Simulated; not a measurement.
**Na2Se: the cell at several levels of theory**

The task here is to estimate one member of a computed series from the others.

The runs shown are made with an electronic-structure code. PAW datasets, plane waves, zero pressure. Calculated at 0 K for a non-magnetic cell.

### The structure to begin with

Space group Fm-3m (No. 225), cubic; conventional cell a = 6.809 Å, 26.31 Å³ an atom. Near Na stand 4 Se at 2.95 Å; near Se stand 8 Na at 2.95 Å.

Coordinates:

Space group Fm-3m (No. 225). a = 6.809 Å, b = 6.809 Å, c = 6.809 Å, α = 90.00°, β = 90.00°, γ = 90.00°
```json
{"atom": "Na", "site": "8c", "symmetry": "-43m", "x": "0.2500", "y": "0.7500", "z": "0.7500"}
{"atom": "Se", "site": "4a", "symmetry": "m-3m", "x": "0.0000", "y": "0.0000", "z": "0.0000"}
```

The first run:

The input, input.yaml:

```yaml
crystal:
  lattice:
    - [0.0, 3.4045, 3.4045]
    - [3.4045, 0.0, 3.4045]
    - [3.4045, 3.4045, 0.0]
  atoms:
    - { symbol: Na, position: [0.25, 0.25, 0.25] }
    - { symbol: Na, position: [0.75, 0.75, 0.75] }
    - { symbol: Se, position: [0.0, 0.0, 0.0] }
kpoints:
  mp_grid: { grid: [6, 6, 6] }
hamiltonian:
  xc: pbe
scf:
  occupations: { method: fermi_dirac, width: 0.02 }
relax:
  f_tol: 0.005
  cell: {}
```

On the command line:

```
$ dft run input.yaml --threads 2 --pin off --max-ram 2211MiB --backend cpu --events-out ev --progress --plain --runs-dir out
```

Among the steps run: Relaxation with PBE; Relaxation with r2SCAN; PBEsol: cell and atoms; LDA: cell and atoms; Relaxing with HSE06.

One table of the session follows, with a row left open; its other results are not shown here.

```
 level  a (Å)  volume (Å³/atom)
   PBE      ?                 ?
r2SCAN  6.782            25.995
PBEsol  6.770            25.860
   LDA  6.645            24.452
 HSE06  6.802            26.226
```

Estimate the missing values for PBE.

The run gave: a (Å): 6.849; volume (Å³/atom): 26.769. In the column «a (Å)» it is the highest.

In words: The first relaxation changed the volume by +1.8 % from the start. The volume runs from LDA (least) to PBE (most), a spread of 9.5 %, or 3.1 % in length if all axes shared it alike. The meshes differ: PBE 6×6×6, r2SCAN 6×6×6, PBEsol 6×6×6, LDA 6×6×6, HSE06 4×4×4.

Wall time of the runs with 3 atoms in the input: PBE relaxation, 5.8 s; PBEsol relaxation, 6.6 s; LDA relaxation, 6.6 s; r2SCAN relaxation, 14 s; HSE06 relaxation, 76 s. They ran on 2 threads (processor not recorded). This isn't a like-for-like benchmark. The program was a development build.
